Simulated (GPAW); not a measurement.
# BAs (F-43m) in GPAW: settings compared, part 3 of 3

GPAW 26.7.0. Earlier steps stand in the parts before.

## Step 6: Optical spectrum, GLLB-SC (atoms moved at random, drawn with an rms of 0.02 Å)

The input, run.py:

```python
from ase.dft.bandgap import bandgap
from ase.io import read, write
from gpaw import GPAW, PW
from gpaw.response.df import DielectricFunction

atoms = read('BAs.xyz')

calc = GPAW(mode=PW(550),
            xc='GLLBSC',
            kpts={'size': (8, 8, 8), 'gamma': True},
            occupations={'name': 'fermi-dirac', 'width': 0.001},
            nbands=11,
            convergence={'density': 1e-06},
            maxiter=150,
            txt='gpaw.txt')
atoms.calc = calc
energy = atoms.get_potential_energy()
calc.write('gs.gpw')
write('result.traj', atoms)
print('Fermi level:', round(calc.get_fermi_level(), 4), 'eV')
print(f'Gap: {bandgap(calc)[0]:.4f} eV, direct: {bandgap(calc, direct=True)[0]:.4f} eV')

dense = calc.fixed_density(kpts={'size': (13, 13, 13), 'gamma': True},
                           nbands=34, convergence={'bands': 28},
                           update_fermi_level=True, txt='dense.txt')
dense.write('dense.gpw', mode='all')

df = DielectricFunction('dense.gpw', frequencies={'type': 'nonlinear', 'domega0': 0.05, 'omega2': 10},
                        eta=0.15, ecut=60, nbands=28, intraband=False, txt='df.txt')
for direction in ['x', 'y', 'z']:
    df.get_dielectric_function(xc='ALDA', direction=direction, filename=f'df_{direction}.csv')
    e0, e = df.get_macroscopic_dielectric_constant(xc='ALDA', direction=direction)
    print(f'{direction}: static eps {e0:.4f} without, {e:.4f} with local fields')
```

The input, BAs.xyz:

```xyz
2
Lattice="0.0000000000 2.3885000000 2.3885000000 2.3885000000 0.0000000000 2.3885000000 2.3885000000 2.3885000000 0.0000000000" Properties=species:S:1:pos:R:3 pbc="T T T"
As     3.5741633425      3.5966606240      3.5781807995
B     -0.0088923855      0.0224136840     -0.0018510875
```

Potentials or basis: the program's PAW data sets (release 1.2.1) made for this functional, pw.

The run is started by

```sh
> OMP_NUM_THREADS=1 python run.py
```

gpaw.txt:

```text
___ ___ ___ _ _ _
 |   |   |_  | | | |
 | | | | | . | | | |
 |__ |  _|___|_____|  26.7.0
 |___|_|

Input parameters:
  convergence: {density: 1e-06}
  kpts: {gamma: True,
         size: (8, 8, 8)}
  maxiter: 150
  mode: {ecut: 550.0,
         name: pw}
  nbands: 11
  occupations: {name: fermi-dirac,
                width: 0.001}
  xc: GLLBSC

System changes: positions, numbers, cell, pbc, initial_charges, initial_magmoms

Initialize ...

species:
  As:
    name:    Arsenic
    Z:       33.0
    valence: 5
    core:    28
    charge:  0.0  # [|e|]
    compensation charges:
      type: gauss
      rc: 0.33  # [Å]
      lmax: 2
    cutoffs:
      filter: 1.87  # [Å]
      core: 2.96  # [Å]
    projectors
    | kind |    occ | energy [eV] | rcut [Å] |
    |------|--------|-------------|----------|
    |   4s |  2.000 |     -16.478 |    1.058 |
    |   4p |  3.000 |      -7.456 |    1.058 |
    |    s |        |      10.734 |    1.058 |
    |    p |        |      19.755 |    1.058 |
    |    d |        |       0.000 |    1.058 |

    Using partial waves for As as LCAO basis

  B:
    name:    Boron
    Z:       5.0
    valence: 3
    core:    2
    charge:  0.0  # [|e|]
    compensation charges:
      type: gauss
      rc: 0.20  # [Å]
      lmax: 2
    cutoffs:
      filter: 1.14  # [Å]
      core: 1.38  # [Å]
    projectors
    | kind |    occ | energy [eV] | rcut [Å] |
    |------|--------|-------------|----------|
    |   2s |  2.000 |     -10.319 |    0.635 |
    |   2p |  1.000 |      -4.115 |    0.635 |
[... 83 lines left out ...]
Number of atoms: 2
Number of atomic orbitals: 8
Number of bands in calculation: 11
Number of valence electrons: 8
Bands to converge: occupied

... initialized

Initializing position-dependent things.

Density initialized from atomic densities
Creating initial wave functions:
  8 bands from LCAO basis set
  3 bands from random numbers

                   As

       B

Atomic positions and initial magnetic moments

Positions:
   0 As     3.574163    3.596661    3.578181    ( 0.0000,  0.0000,  0.0000)
   1 B     -0.008892    0.022414   -0.001851    ( 0.0000,  0.0000,  0.0000)

Unit cell:
           periodic     x           y           z      points  spacing
  1. axis:    yes    0.000000    2.388500    2.388500    20     0.1379
  2. axis:    yes    2.388500    0.000000    2.388500    20     0.1379
  3. axis:    yes    2.388500    2.388500    0.000000    20     0.1379

  Lengths:   3.377849   3.377849   3.377849
  Angles:   60.000000  60.000000  60.000000

Effective grid spacing dv^(1/3) = 0.1505

iter:   1   -11.394142
iter:   2   -12.671999   -1.37  -0.80
iter:   3   -12.508730   -3.18  -0.74
iter:   4   -12.267446   -2.10  -0.85
iter:   5   -12.287622   -2.96  -1.23
iter:   6   -12.289756   -4.04  -1.25
iter:   7   -12.325758   -3.71  -1.29
iter:   8   -12.318153   -3.80  -1.24
iter:   9   -12.278925   -3.54  -1.24
iter:  10   -12.219244   -2.64  -1.36
iter:  11   -12.180157   -4.25  -2.26
iter:  12   -12.180442   -4.93  -2.61
iter:  13   -12.174076   -5.87  -3.30
iter:  14   -12.174718   -6.65  -3.26
iter:  15   -12.174884c  -7.61c -4.38
iter:  16   -12.174744c  -8.28c -4.21
iter:  17   -12.174735c -10.43c -4.67
iter:  18   -12.174761c  -9.43c -4.79
iter:  19   -12.174758c -11.45c -5.59
iter:  20   -12.174755c -11.40c -5.94
iter:  21   -12.174756c -12.77c -6.09c

Converged after 21 iterations.

Dipole moment: (4.103113, 3.665601, 3.999219) |e|*Ang

Energy contributions relative to reference atoms: (reference = -62124.502065)

Kinetic:        +37.517044
Potential:      -33.907571
External:        +0.000000
XC:             -15.908104
Entropy (-ST):   -0.000000
Local:           +0.123875
SIC:             +0.000000
--------------------------
Free energy:    -12.174756
Extrapolated:   -12.174756

GLLBSC response reference energy: 7.65237 eV (from HOMO)

Showing only first 2 kpts
 Kpt  Band  Eigenvalues  Occupancy
  0     2      7.59268    2.00000
  0     3      7.65237    2.00000
  0     4     10.92507    0.00000
  0     5     10.97177    0.00000

  1     2      7.12615    2.00000
  1     3      7.20865    2.00000
  1     4     11.06982    0.00000
  1     5     11.51206    0.00000

Fermi level: 7.67134

Gap: 1.199 eV
Transition (v -> c):
  (s=0, k=0, n=3, [0.00, 0.00, 0.00]) -> (s=0, k=192, n=4, [0.38, 0.00, 0.38])
Direct/indirect transitions are different
Direct gap: 3.273 eV
Transition at: (s=0, k=0, n=3, [0.00, 0.00, 0.00])
Writing to gs.gpw (mode='')
```

stdout:

```text
Fermi level: 7.6713 eV
Gap: 1.1990 eV, direct: 3.2727 eV
x: static eps 9.8365 without, 9.7598 with local fields
y: static eps 9.8391 without, 9.7617 with local fields
z: static eps 9.8367 without, 9.7599 with local fields
```

df.txt:

```text
NonLinearFrequencyDescriptor(from 0.000 to 66.331 eV, 355 points)
NonLinearFrequencyDescriptor(from 0.000 to 66.331 eV, 355 points)

Calculating chi0 body with:
    Ground state adapter containing:
    Number of spins: 1
    Number of kpoints: 2197
    Number of irreducible kpoints: 1099
    Number of completely occupied states: 4
    Number of partially occupied states: 4
[... 383 lines left out ...]
      (3,3)   0.00000000  0.00000000  yes
      (4,-4)  0.00000000  0.00000000  yes
      (4,-3)  0.00000000  0.00000000  yes
      (4,-2)  0.00000001  0.00000000  yes
      (4,-1)  0.00000000  0.00000000  yes
      (4,0)   0.00000556  0.00000028  yes
      (4,1)   0.00000002  0.00000000  yes
      (4,2)   0.00000000  0.00000000  yes
      (4,3)   0.00000012  0.00000001  yes
      (4,4)   0.00000397  0.00000020  yes
      In total: 0.999996348686751 of the surface norm square is covered on average
      In total: 0.999996348686751 of the surface norm square could be covered on average

Finished calculating f(G)
```

Results:

```yaml
Band_gap_on_the_k_mesh_Kohn-Sham_part_alone: 1.20 eV, indirect (least direct gap 3.27 eV)
```

Dielectric function (mean over the directions given):
| energy (eV) | real part | imaginary part |
| --- | --- | --- |
| 0.25 | 9.78 | 0.02 |
| 0.88 | 10.00 | 0.08 |
| 1.54 | 10.53 | 0.17 |
| 2.18 | 11.50 | 0.31 |
| 2.79 | 13.23 | 0.61 |
| 3.43 | 17.08 | 2.50 |
| 4.16 | 17.93 | 10.20 |
| 4.79 | 15.34 | 15.52 |
| 5.38 | 12.79 | 26.01 |
| 6.07 | -1.69 | 15.58 |
| 6.63 | -10.06 | 16.61 |
| 7.29 | -6.89 | 8.11 |
| 8.07 | -4.60 | 4.89 |
| 8.71 | -5.39 | 5.80 |
| 9.27 | -4.08 | 3.35 |
| 9.96 | -3.76 | 1.90 |
| 10.57 | -2.33 | 1.62 |
| 11.20 | -2.22 | 1.97 |
| 11.96 | -1.95 | 1.55 |
| 12.53 | -1.55 | 1.16 |
| 13.24 | -1.27 | 1.14 |
| 13.85 | -1.26 | 1.02 |
| 14.48 | -1.06 | 0.81 |
| 15.13 | -0.85 | 0.66 |
| 15.94 | -0.69 | 0.69 |
| 16.64 | -0.50 | 0.45 |
| 17.36 | -0.38 | 0.44 |
| 18.12 | -0.24 | 0.39 |
| 18.90 | -0.18 | 0.39 |
| 19.87 | -0.09 | 0.40 |

Caveat: a model potential gives levels but no total energy; the long-wavelength limit can be off by a per cent or two; response on these states lacks terms of the Hamiltonian; these spectra lack excitons; an odd mesh through Γ misses points on the zone boundary, where band edges often lie.
